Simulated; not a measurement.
# CdCl2: a listed cell, distorted in several ways, part 2 of 2

Aim: see how energy, forces, stress and gap of CdCl2 answer to swapped elements, distortions that keep the symmetry, other functionals. Nothing is relaxed unless a step says so.

DFT PBE, scalar-relativistic, plane waves, PAW. The steps go on from the part before.

### Step 5. A change within the space group

What differs from the listed cell: strain xx, yy, zz, yz, xz, xy = +2.2, +2.2, +3.7, +0.0, +0.0, +0.0 %; atoms moved by 0.03 Å root mean square, at most 0.04 Å.

input.yaml reads:

```yaml
crystal:
  lattice:
    - [1.9698673123, 1.137303423, 6.0367913666]
    - [-1.9698673123, 1.137303423, 6.0367913666]
    - [0.0, -2.2746068461, 6.0367913666]
  atoms:
    - { symbol: Cd, position: [0.0, 0.0, 0.0] }
    - { symbol: Cl, position: [0.7478953421, 0.7478953421, 0.7478953421] }
    - { symbol: Cl, position: [0.2521046579, 0.2521046579, 0.2521046579] }
basis:
  ecutwfc: 420
kpoints:
  mp_grid: { grid: [9, 9, 9] }
hamiltonian:
  xc: pbe
scf:
  occupations: { method: gaussian, width: 0.02 }
output:
  forces: true
  stress: true
  eigenvalues: true
```

Run with:

```console
> dft run input.yaml --threads 1 --pin off --max-ram 1331MiB --backend cpu --events-out ev --progress --plain --runs-dir out
```

The program printed:

```text
Warning: RAYON_NUM_THREADS=1 ignored (pool sized by the plan → 1); use --threads N
basis.fft_grid_basis auto: the FFT boxes are laid along the combinations [[1, 0, -1], [0, 1, -1], [0, 0, 1]] of the cell's own vectors, 3.940, 3.940 and 6.451 Å long. The dense box has 27×27×45 points. Along the cell's own vectors, as sized, it would have 45×45×45, 2.78 times as many. Of the 12 symmetry operations that the crystal satisfies within crystal.symmetry.tolerance (time reversal apart; of a slab, those that keep its plane) the dense box along the cell's own vectors carries 12, and the one as laid loses 8 of those. basis.fft_grid_basis: typed keeps the cell's own vectors: state it where this run's energies or levels are differenced outside the engine with another run's, or held beside a run that keeps those vectors.
Engine: dft, x86_64-unknown-linux-gnu
Pseudopotentials: kind: paw
Pseudopotential: Cd, paw, valence charge 20, recommended cutoff 420 eV (normal), Cd.paw
Pseudopotential: Cl, paw, valence charge 7, recommended cutoff 420 eV (normal), Cl.paw
Functional definition: PBE
  parameter kappa = 0.804
  parameter beta = 0.06672455060314922
  exchange = pbe_x(kappa = kappa, mu = beta*pi^2/3)
  correlation = pbe_c(beta = beta)
Crystal: 3 atoms, lattice volume = 81.147 Å³
Basis set: ecut = 420 eV, 1635 PW (Γ), FFT grids on a1−a3, a2−a3, a3, exchange–correlation on 54×54×90 points (8 copies of the dense FFT grid, shifted against one another)
Bands: 21, of which v1, the nominal top of the filled ones, is band 17 counted from 1 (16 counted from 0)
Symmetry: 12 space group operations
Space group: R-3m (ITA 166), of the structure as read, at distance tolerance 4.3e-5 Å
k-points: 85 of 729
Non-local potential: Cd, projectors of the file, l = 0: 3, l = 1: 2, l = 2: 2, l = 3: 1
Non-local potential: Cl, projectors of the file, l = 0: 2, l = 1: 2, l = 2: 2
PAW form: soft (Blöchl's): semilocal exchange-correlation on the pseudo side does not see the compensation charge
PAW one-centre angular grid: Cd, 590 points (default); XC on 64 Gauss nodes
PAW one-centre angular grid: Cl, 110 points (default); XC on 64 Gauss nodes
Initial density: superposition of atomic densities (neutral atoms: chi_scale 0, normalization atom), corrected by the library's trained network
Initial wavefunctions: pseudopotential atomic-orbital guess
Functional: x = pbe(κ = 0.804, μ = 0.2195149727645171), c = pbe(β = 0.06672455060314922)
SCF iter   1: F=—  HF=-10416.733849 eV  |F-HF|=—  |Δ(HF+E_count)|=         —  Δρ=3.85e-4  dr2=1.30e-4  ethr=1.77e-3  ⟨swp⟩=6.1  Hψ=8419  notcnv=0
preconditioner: auto → Resta (q_TF=auto, 2.360 Å⁻¹)  ε∞=3.9  [insulator: Δε(μ)=3.256 eV  Ē_g=12.413 eV  σ=0.020 eV  W_gap=1.00  n_scr=22 (ndim 8)  ℏωp=21.0 eV  f_vac=0.160  D(μ)=0.00/eV (n_scr^D=0)  ε∞_Penn≈3.9]
SCF iter   2: F=—  HF=-10416.734870 eV  |F-HF|=—  |Δ(HF+E_count)|=   1.02e-3  Δρ=2.53e-4  dr2=3.10e-5  ethr=3.83e-7  ⟨swp⟩=3.0  Hψ=4875  notcnv=0
SCF iter   3: F=—  HF=-10416.734879 eV  |F-HF|=—  |Δ(HF+E_count)|=   8.44e-6  Δρ=1.29e-4  dr2=6.75e-6  ethr=9.12e-8  ⟨swp⟩=2.0  Hψ=2258  notcnv=0
SCF iter   4: F=—  HF=-10416.734891 eV  |F-HF|=—  |Δ(HF+E_count)|=   1.19e-5  Δρ=2.31e-5  dr2=9.15e-7  ethr=1.99e-8  ⟨swp⟩=2.0  Hψ=2890  notcnv=0
SCF iter   5: F=—  HF=-10416.734891 eV  |F-HF|=—  |Δ(HF+E_count)|=   2.31e-8  Δρ=1.16e-5  dr2=2.04e-7  ethr=2.69e-9  ⟨swp⟩=2.6  Hψ=2749  notcnv=0
SCF iter   6: F=-10416.734891 eV  HF=-10416.734891 eV  |F-HF|=9.74e-9  |Δ(HF+E_count)|=   7.94e-9  Δρ=4.84e-6  dr2=3.44e-8  ethr=2.94e-10  ⟨swp⟩=4.0  Hψ=5921  notcnv=0
SCF 1 converged in 6 iterations: F = -10416.734891 eV  dr2 = 3.44e-8
SCF converged after 6 iterations
Free energy (F): -10416.734891 eV
Harris-Foulkes:  -10416.734891 eV  (|F-HF|=9.74e-9)
Internal energy: -10416.734891 eV  (E = F + TS)
E sigma→0 (E₀):  -10416.734891 eV
Fermi energy:    4.533730 eV
--- Per-component energies (eV) ---
  E_band       = -597.686714
  E_kinetic    = 824.578082
  E_local      = -5172.491605  (includes V_loc(G=0)·N_el)
  E_nonlocal   = 92.412666
  E_hartree    = 2328.935060
  E_xc         = -389.136037
  E_vxc        = -463.151002  (∫ρ·V_xc dr)
  E_paw        = -5403.684134  (= ΣΔE_a)
  E_vpaw       = -536.909564  (= ΣTr[D̂ρ^β])
  E_aug_tail   = 0.000194  (compensation charges beyond the density's cutoff)
  E_ewald      = -2697.349117
  E_smearing   = -0.000000  (= −TS)
  E_closure    = -0.000000  (closes the sum)
  Σ components = -10416.734891   (vs F -10416.734891, Δ=0.00e0)
--- Forces (eV/Å), atoms counted from 1 ---
  atom   1  Cd     0.00000000     0.00000000     0.00000000
  atom   2  Cl    -0.00000000     0.00000000    -0.34318560
  atom   3  Cl     0.00000000    -0.00000000     0.34318560
  max |Σ_I F_I| component: 1.11e-16 eV/Å
--- Stress (GPa, compression-positive) ---
       -1.377881       0.000000       0.000000
        0.000000      -1.377881      -0.000000
        0.000000      -0.000000      -1.074849
  P = ⅓ Tr σ = -1.2769 GPa (-12.769 kbar)
--- Band table (eV; the first three rows and the last of 85) ---
  k-point 0: bands = ["-97.2559", "-58.3420", "-58.3364", "-58.3364", "-10.5138", "-9.9318", "-3.5140", "-3.5140", "-3.3686", "-3.1838", "-3.1838", "0.1635", "2.3757", "2.3757", "2.7265", "2.7265", "2.7506", "6.1609", "9.1195", "11.8689", "11.8689"]
  k-point 1: bands = ["-97.2559", "-58.3419", "-58.3365", "-58.3364", "-10.4683", "-9.9347", "-3.4945", "-3.4807", "-3.3432", "-3.1924", "-3.1849", "0.1861", "2.0457", "2.2919", "2.4656", "2.7110", "2.7784", "6.5394", "9.4914", "11.2840", "12.0333"]
  k-point 2: bands = ["-97.2559", "-58.3419", "-58.3367", "-58.3365", "-10.3483", "-9.9434", "-3.4549", "-3.4082", "-3.2695", "-3.2107", "-3.1751", "0.2136", "1.4692", "1.9495", "2.0778", "2.6795", "2.7178", "7.2297", "10.1400", "10.8831", "12.3850"]
  k-point 84: bands = ["-97.2559", "-58.3419", "-58.3365", "-58.3364", "-10.3524", "-10.0693", "-3.4922", "-3.4859", "-3.3161", "-3.1925", "-3.1847", "0.5046", "1.8888", "2.1386", "2.1883", "2.6237", "2.8134", "7.2463", "9.4455", "11.7489", "12.2215"]
```

It took 12 s on 1 thread of an x86-64 CPU, shared host; peak memory 0.43 GiB.

### Step 6. All points side by side

What follows sums up all 2 parts.

```
step                                             case  energy (meV/atom)  pressure (GPa)  largest force (eV/Å)  gap on the mesh (eV)
   2  another functional, on a distorted cell: r2SCAN                n/a            -1.9                  0.41                  3.90
   4      one element swapped, cell strained: Cl → Br                n/a            -3.3                  0.64                  2.18
   5                  a change within the space group               +0.0            -1.3                  0.34                  3.25
```

Energies are counted from step 5, with the smearing taken to zero. Other atoms or functionals have another zero of energy (n/a). 

These are semilocal Kohn-Sham gaps, which aren't the measured quantity. Such gaps usually fall short of the measured ones.
